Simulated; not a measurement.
# TiSe2: a single-point run

Aim: a sound single-point run of TiSe2. The structure is shown as the input types it.

A COD entry behind a cell of this session may itself be a prediction, so a difference from it is no test against experiment.

Program: an electronic-structure code. Level of theory: density functional or hybrid calculation with the settings of its input, plane waves (as first typed). These are calculated values, not measurements.

8 further runs of the same task are left out: 1 for a known fault of the program, 7 that didn't finish.

## 1. The starting structure

It takes space group P-3m1 (No. 164, trigonal). The conventional cell has a = 3.542 Å, b = 3.542 Å, c = 6.092 Å, α = 90.00°, β = 90.00°, γ = 120.00°. Ti (site symmetry -3m) is surrounded by 6 Se at 2.55 Å. Se (site symmetry 3m) is surrounded by 3 Ti at 2.55 Å.

Coordinates:

```xyz
3
Lattice="3.5420 0.0000 0.0000 -1.7710 3.0675 0.0000 0.0000 0.0000 6.0915" Properties=species:S:1:pos:R:3 pbc="T T T"
Ti    0.0000    0.0000    0.0000
Se    0.0000    2.0450    1.5221
Se    1.7710    1.0225    4.5694
```

## 2. The run

Contents of input.yaml:

```yaml
crystal:
  lattice:
    - [3.5420251837, 0.0, 0.0]
    - [-1.7710125918, 3.0674837899, 0.0]
    - [0.0, 0.0, 6.0915063573]
  atoms:
    - { symbol: Ti, position: [0.0, 0.0, 0.0] }
    - { symbol: Se, position: [0.3333333333, 0.6666666667, 0.2498693024] }
    - { symbol: Se, position: [0.6666666667, 0.3333333333, 0.7501306976] }
kpoints:
  mp_grid: { grid: [6, 6, 4] }
hamiltonian:
  xc: pbe
scf:
  occupations: { method: fermi_dirac, width: 0.02 }
  n_extra_bands: 4
  max_iter: 97
output:
  forces: true
  stress: true
  eigenvalues: true
basis:
  ecutwfc: 40
```

On the command line:

```bash
dft run input.yaml --threads 4 --pin off --max-ram 3686MiB --backend cpu --events-out ev --progress --plain --runs-dir out
```

Q: Will this input give a usable result? If not, why, and what should change?

The run converged and reported no error, with warnings (cutoff below recommended). It gives a pressure of -5030 GPa and a largest force of 8.3 eV/Å, which is large.

In the input, basis.ecutwfc is 40. The basis cutoff is far too low: the plane waves can't represent the orbitals near the cores. The potentials' recommended cutoff is 420 eV.

To check: delete basis.ecutwfc (the default then holds).

Cost: of two timed runs behind this (inputs of 3 atoms), the shorter took 0.24 s of wall time and the longer 0.8 s, on 4 threads (processor not recorded). Of these: PBE single point, 0.8 s. The program was a development build.
